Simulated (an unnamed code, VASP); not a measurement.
# Zn32HSe31N (N-H pair in ZnSe): VASP beside the unnamed code

One calculation is typed for both programs; each brings its own data sets. How far apart do they land? The structure shown is the end of the unnamed-code relaxation below.

Calculated with the unnamed code; plane waves, with VASP 6.6.1 beside it; PBE.

### Step 1. Starting point

The cell holds 65 atoms: 32 Zn, 31 Se, 1 N and 1 H. Cell: a = 11.477 Å, b = 11.477 Å, c = 11.477 Å, α = 90.0°, β = 90.0°, γ = 90.0°. It derives from ZnSe (ZnSe (F-43m)). Nearest the centre at fractional (0.355, 0.355, 0.605): H65 at 0.28 Å, N64 at 0.75 Å, Zn22 at 2.30 Å, Zn15 at 2.30 Å, Zn29 at 2.31 Å, Zn8 at 2.77 Å, Se37 at 3.80 Å, Se35 at 3.80 Å.

### Step 2. The unnamed code: relaxation, PBE

The unnamed code runs on its default PAW (the set named soft_2) files.

This run makes the geometry at which the two programs are then compared.

input.yaml

```yaml
relax:
  f_tol: 0.01
  max_steps: 80
  random_displacement: { amplitude: 0.02, seed: 53 }
crystal:
  lattice:
    - [11.47693332, 0.0, 0.0]
    - [0.0, 0.0, -11.47693332]
    - [0.0, 11.47693332, 0.0]
  atoms:
    - { symbol: Zn, position: [0.0, 0.0, 0.0] }
    - { symbol: Zn, position: [0.0, 0.25, 0.25] }
    - { symbol: Zn, position: [0.25, 0.0, 0.25] }
    - { symbol: Zn, position: [0.25, 0.25, 0.0] }
    - { symbol: Se, position: [0.125, 0.125, 0.125] }
    - { symbol: Se, position: [0.125, 0.375, 0.375] }
    - { symbol: Se, position: [0.375, 0.125, 0.375] }
    - { symbol: Se, position: [0.375, 0.375, 0.125] }
    - { symbol: Zn, position: [0.0, 0.0, 0.5] }
    - { symbol: Zn, position: [0.0, 0.25, 0.75] }
    - { symbol: Zn, position: [0.25, 0.0, 0.75] }
    - { symbol: Zn, position: [0.227363291, 0.227363291, 0.477363291] }
    - { symbol: Se, position: [0.125, 0.125, 0.625] }
    - { symbol: Se, position: [0.125, 0.375, 0.875] }
    - { symbol: Se, position: [0.375, 0.125, 0.875] }
    - { symbol: "N", position: [0.387573045, 0.387573045, 0.637573045] }
    - { symbol: Zn, position: [0.0, 0.5, 0.0] }
    - { symbol: Zn, position: [0.0, 0.75, 0.25] }
    - { symbol: Zn, position: [0.25, 0.5, 0.25] }
    - { symbol: Zn, position: [0.25, 0.75, 0.0] }
    - { symbol: Se, position: [0.125, 0.625, 0.125] }
    - { symbol: Se, position: [0.125, 0.875, 0.375] }
    - { symbol: Se, position: [0.375, 0.625, 0.375] }
    - { symbol: Se, position: [0.375, 0.875, 0.125] }
    - { symbol: Zn, position: [0.0, 0.5, 0.5] }
    - { symbol: Zn, position: [0.0, 0.75, 0.75] }
    - { symbol: Zn, position: [0.25, 0.5, 0.75] }
    - { symbol: Zn, position: [0.25, 0.75, 0.5] }
    - { symbol: Se, position: [0.125, 0.625, 0.625] }
    - { symbol: Se, position: [0.125, 0.875, 0.875] }
    - { symbol: Se, position: [0.375, 0.625, 0.875] }
    - { symbol: Se, position: [0.375, 0.875, 0.625] }
    - { symbol: Zn, position: [0.5, 0.0, 0.0] }
    - { symbol: Zn, position: [0.5, 0.25, 0.25] }
    - { symbol: Zn, position: [0.75, 0.0, 0.25] }
    - { symbol: Zn, position: [0.75, 0.25, 0.0] }
    - { symbol: Se, position: [0.625, 0.125, 0.125] }
    - { symbol: Se, position: [0.625, 0.375, 0.375] }
    - { symbol: Se, position: [0.875, 0.125, 0.375] }
    - { symbol: Se, position: [0.875, 0.375, 0.125] }
    - { symbol: Zn, position: [0.5, 0.0, 0.5] }
    - { symbol: Zn, position: [0.5, 0.25, 0.75] }
    - { symbol: Zn, position: [0.75, 0.0, 0.75] }
    - { symbol: Zn, position: [0.75, 0.25, 0.5] }
    - { symbol: Se, position: [0.625, 0.125, 0.625] }
    - { symbol: Se, position: [0.625, 0.375, 0.875] }
    - { symbol: Se, position: [0.875, 0.125, 0.875] }
    - { symbol: Se, position: [0.875, 0.375, 0.625] }
    - { symbol: Zn, position: [0.5, 0.5, 0.0] }
    - { symbol: Zn, position: [0.5, 0.75, 0.25] }
    - { symbol: Zn, position: [0.75, 0.5, 0.25] }
    - { symbol: Zn, position: [0.75, 0.75, 0.0] }
    - { symbol: Se, position: [0.625, 0.625, 0.125] }
    - { symbol: Se, position: [0.625, 0.875, 0.375] }
    - { symbol: Se, position: [0.875, 0.625, 0.375] }
    - { symbol: Se, position: [0.875, 0.875, 0.125] }
    - { symbol: Zn, position: [0.5, 0.5, 0.5] }
    - { symbol: Zn, position: [0.5, 0.75, 0.75] }
    - { symbol: Zn, position: [0.75, 0.5, 0.75] }
    - { symbol: Zn, position: [0.75, 0.75, 0.5] }
    - { symbol: Se, position: [0.625, 0.625, 0.625] }
    - { symbol: Se, position: [0.625, 0.875, 0.875] }
    - { symbol: Se, position: [0.875, 0.625, 0.875] }
    - { symbol: Se, position: [0.875, 0.875, 0.625] }
    - { symbol: H, position: [0.335271, 0.335271, 0.585271] }
basis:
  ecutwfc: 300
  xc_grid: 2
hamiltonian:
  xc: pbe
kpoints:
  mp_grid: { grid: [1, 1, 1], shift: [0.25, 0.25, 0.25] }
scf:
  occupations: { method: fermi_dirac, width: 0.01 }
  max_iter: 120
output:
  forces: true
checkpoint:
  write: "../relax.run"
  compress: false
  write_wavefunctions: true
  write_every: 100000
```

Command:

```bash
$ dft run input.yaml --threads 32 --pin off --max-ram 84787MiB --backend cuda --events-out ev --progress --plain --runs-dir out --max-vram 78GiB
```

The log of the run:

```text
Warning: basis.ecutwfc = 300 eV is below the records' recommended 420 eV, and the density's cutoff is lower with it unless basis.ecutrho_ratio is high enough to keep the records' density cutoff: compa [...]
Engine: dft, aarch64-unknown-linux-gnu
[...]
Pseudopotential: Zn, paw, valence charge 12, recommended cutoff 420 eV (normal), Zn.paw
Pseudopotential: Se, paw, valence charge 16, recommended cutoff 420 eV (normal), Se.paw
Pseudopotential: N, paw, valence charge 5, recommended cutoff 420 eV (normal), N.paw
Pseudopotential: H, paw, valence charge 1, recommended cutoff 420 eV (normal), H.paw
Functional definition: PBE
[...]
Crystal: 65 atoms, lattice volume = 1511.742 Å³
Basis set: ecut = 300 eV, 17845 PW (Γ), exchange–correlation on 144×144×144 points (8 copies of the dense FFT grid, shifted against one another)
Bands: 532, of which v1, the nominal top of the filled ones, is band 443 counted from 1 (442 counted from 0)
[...]
k-points: 1
[...]
SCF iter   7: F=-276189.639040 eV  HF=-276189.639040 eV  |Δ(HF+E_count)|=   2.54e-8  Δρ=8.40e-7  dr2=1.48e-8  Hψ=1610
SCF 7 converged in 7 iterations: F = -276189.639040 eV  dr2 = 1.48e-8
relax step   7: F+E_penalty+E_count = -276189.63903989 eV  Δ(F+E_penalty+E_count) = -9.437e-4 eV  max|allowed force component| = 4.110e-3 eV/Å  Δτ_max = 0.0077 Å  (7 SCF iters, accepted)
[...]
SCF converged after 7 iterations
Free energy (F): -276189.639040 eV
[...]
Fermi energy:    7.086807 eV
--- Per-component energies (eV) ---
[...]
--- Forces (eV/Å), atoms counted from 1 ---
[...]
--- Band table (eV) ---
[...]
--- Relaxed structure (7 steps of the walk, 7 accepted, 0 SCFs on fresh bases) ---
[...]
```

Wall time 6.1 s (1 × NVIDIA GB200 (shared by up to 2 runs) with 32 threads of Arm Neoverse V2, shared host); peak memory 1.6 GiB.

### Step 3. VASP: single point, PBE

The same cell, functional, mesh and smearing now go to VASP, with its own data sets.

Lines of VASP's logs that name or quote its potential files are left out.

INCAR

```
SYSTEM = Zn32HSe31N
PREC = Accurate
ENCUT = 520
EDIFF = 1E-06
NELM = 120
ISMEAR = -1
SIGMA = 0.01
LREAL = Auto
ALGO = Normal
GGA = PE
NBANDS = 336
LORBIT = 11
LWAVE = .FALSE.
LCHARG = .FALSE.
ISIF = 2
ISYM = 0
LASPH = .TRUE.
GGA_COMPAT = .FALSE.
EFERMI = MIDGAP
NCORE = 2
```

POSCAR

```
Zn32HSe31N
1.0
   11.4769333200      0.0000000000      0.0000000000
    0.0000000000      0.0000000000    -11.4769333200
    0.0000000000     11.4769333200      0.0000000000
Zn Se N H
32 31 1 1
Direct
    0.9999100000      0.9999400000      0.9985700000
    0.9954900000      0.2497300000      0.2452000000
    0.2496900000      0.9955500000      0.2452100000
    0.2494500000      0.2494600000      0.9963300000
    0.9955000000      0.9955400000      0.4994000000
    0.9998300000      0.2554600000      0.7513700000
    0.2554400000      0.9998500000      0.7513700000
    0.2160800000      0.2160800000      0.4657800000
    0.0044800000      0.4988100000      0.9969100000
    0.9999000000      0.7489000000      0.2496100000
    0.2554100000      0.5016900000      0.2495200000
    0.2500900000      0.7484900000      0.9981600000
    0.9998200000      0.5016900000      0.5051300000
    0.0044800000      0.7472400000      0.7484900000
    0.2793700000      0.4866500000      0.7363200000
    0.2494300000      0.7466700000      0.4991300000
    0.4987800000      0.0045100000      0.9969100000
    0.5016700000      0.2554700000      0.2495300000
    0.7488600000      0.9999400000      0.2496100000
    0.7484400000      0.2501300000      0.9981500000
    0.5016700000      0.9998600000      0.5051500000
    0.4865500000      0.2794400000      0.7362700000
    0.7472100000      0.0045200000      0.7484900000
    0.7466200000      0.2494600000      0.4991600000
    0.5024400000      0.5024800000      0.0005500000
    0.4987800000      0.7472400000      0.2541900000
    0.7472100000      0.4988300000      0.2541900000
    0.7506400000      0.7506800000      0.0003500000
    0.4865900000      0.4866400000      0.5290800000
    0.5024500000      0.7508800000      0.7521600000
    0.7508400000      0.5024800000      0.7521700000
    0.7484500000      0.7484800000      0.4998000000
    0.1247700000      0.1248100000      0.1233900000
    0.1213400000      0.3767500000      0.3710500000
    0.3767600000      0.1213900000      0.3710600000
    0.3749200000      0.3749500000      0.1227000000
    0.1213500000      0.1213800000      0.6264500000
    0.1321900000      0.3777400000      0.8683200000
    0.3777000000      0.1322200000      0.8683200000
    0.1261200000      0.6238800000      0.1251100000
    0.1247700000      0.8737200000      0.3744700000
    0.3776900000      0.6186300000      0.3818900000
    0.3765700000      0.8729200000      0.1226100000
    0.1321900000      0.6186400000      0.6273900000
    0.1261300000      0.8754400000      0.8735500000
    0.3768700000      0.6242600000      0.8739300000
    0.3749200000      0.8730200000      0.6246200000
    0.6238400000      0.1261600000      0.1251200000
    0.6186100000      0.3777400000      0.3819000000
    0.8736800000      0.1248100000      0.3744800000
    0.8728800000      0.3766100000      0.1226000000
    0.6186100000      0.1322300000      0.6274200000
    0.6242000000      0.3769000000      0.8739200000
    0.8754100000      0.1261700000      0.8735500000
    0.8729900000      0.3749600000      0.6246300000
    0.6257900000      0.6258300000      0.1270000000
    0.6238400000      0.8754400000      0.3758400000
    0.8754100000      0.6238800000      0.3758400000
    0.8752600000      0.8753000000      0.1249700000
    0.6242200000      0.6242500000      0.6265800000
    0.6258000000      0.8773400000      0.8755000000
    0.8773000000      0.6258300000      0.8755000000
    0.8729000000      0.8729200000      0.6262800000
    0.3930900000      0.3932000000      0.6428200000
    0.3410300000      0.3411700000      0.5908000000
```

KPOINTS

```
Points of the shifted mesh
1
Reciprocal
 0.2500000000  0.2500000000  0.2500000000 1
```

PAW data sets: Zn, Se, N and H (PBE family, release 64).

Command:

```bash
$ mpirun -np 8 vasp_std
```

The log of the run:

```text
[banner, memory and clock lines left out]
running    8 mpi-ranks, on    1 nodes
[...]
LDA part: xc-table for (Slater+PW92), standard interpolation
 POSCAR, INCAR and KPOINTS ok, starting setup
[...]
entering main loop
       N       E                     dE             d eps       ncg     rms          rms(c)
DAV:   1     0.539855102310E+04    0.53986E+04   -0.24608E+05   672   0.195E+03
DAV:   2     0.835767044543E+03   -0.45628E+04   -0.44293E+04   672   0.483E+02
DAV:   3    -0.119420770497E+03   -0.95519E+03   -0.90576E+03   720   0.191E+02
DAV:   4    -0.209271543451E+03   -0.89851E+02   -0.88732E+02   760   0.559E+01
[...]
DAV:  18    -0.199703895335E+03    0.25121E-04   -0.17083E-04   904   0.280E-02    0.835E-03
DAV:  19    -0.199703898536E+03   -0.32010E-05   -0.26986E-05   720   0.131E-02    0.599E-03
DAV:  20    -0.199703898811E+03   -0.27427E-06   -0.21018E-06   496   0.798E-03
   1 F= -.19970390E+03 E0= -.19970390E+03  d E =0.000000E+00
```

OUTCAR, selected parts (step 3):

```text
  Total       -3.5490706     -3.5379738     -3.5535799     -0.7092654      0.7106212      0.6947021
  in kB       -3.7613837     -3.7496231     -3.7661628     -0.7516952      0.7531321      0.7362607
  external PRESSURE =      -3.7590565 kB  Pullay stress =       0.0000000 kB

 POSITION                                       TOTAL-FORCE (eV/Angst)
 -----------------------------------------------------------------------------------
     11.47590     11.46052    -11.47624        -0.001865     -0.001563      0.001633
     11.42517      2.81414     -2.86613         0.005703      0.006857      0.004006
      2.86568      2.81426    -11.42586        -0.003394      0.006673     -0.005590
      2.86292     11.43481     -2.86304         0.000866      0.007697     -0.002502
     11.42529      5.73158    -11.42575         0.005687     -0.003180     -0.005747
     11.47498      8.62342     -2.93190         0.002379     -0.001132      0.003094
      2.93167      8.62342    -11.47521        -0.004373     -0.000914     -0.002783
      2.47994      5.34573     -2.47994        -0.009401     -0.007797      0.007935
      0.05142     11.44147     -5.72481        -0.000842     -0.000090      0.005461
     11.47579      2.86476     -8.59508        -0.002244     -0.000647      0.002633
      2.93132      2.86372     -5.75786        -0.003868      0.004295      0.001975
      2.87027     11.45582     -8.59037         0.001725     -0.001892      0.003326
     11.47487      5.79734     -5.75786         0.003045     -0.002871      0.002098
      0.05142      8.59037     -8.57602        -0.000344     -0.004681      0.002393
[...]
-----------------------------------------------------------------------------------
    total drift:                                0.023331     -0.050909     -0.017254

  FREE ENERGIE OF THE ION-ELECTRON SYSTEM (eV)
  ---------------------------------------------------
  free  energy   TOTEN  =      -199.7038988106 eV

  energy  without entropy=     -199.7038988106  energy(sigma->0) =     -199.70389881

[... 2 further parts left out ...]
```

The run ends at a pressure of -0.38 GPa, with forces up to 0.11 eV/Å.

### Step 4. Differences

Known differences besides the potentials themselves: the data sets hold 886 valence electrons in the unnamed code (on its default PAW (the set named soft_2) files) and 576 in VASP; the cutoff is 300 eV in the unnamed code and 520 eV in VASP (PREC = Accurate, projectors in real space); the unnamed code's log warns that its cutoff lies below the recommended one. Total energies have different zeros and are not compared.

Compared:

| quantity | unnamed code | VASP | difference |
| --- | --- | --- | --- |
| gap on the k mesh (eV) | 2.176 | 2.167 | +0.009 |

A gap on the mesh is an upper bound, since the band edges may lie between its points.

### Step 5. Results

* difference in gap on the k mesh (single point, PBE): 0.0087 eV

What this shows: The difference in gap on the k mesh is 0.0087 eV (single point, PBE), within the 0.08 eV picked in this series as the mark of a large difference. The data sets hold unlike numbers of valence electrons (886 in the unnamed code and 576 in VASP), so part of the differences may come from the potentials. Such differences can come from data sets, numerical settings and the points named under the comparisons, not from the functional's error against experiment.

[Lines on the potential files, build, host, timing and source positions are cut from VASP's logs without a mark.]

[Logs are printed without paths, hosts, clocks, repeated set-up lines and the standing remarks that a program may print on its own settings, such as how far it seeks lower states.]

[Hosts, paths, dates, database ids (printed as entryN), source tags and the programs' standing remarks are cut or masked in the printed files.]

[VASP runs that did not converge can be left out without a line of their own.]
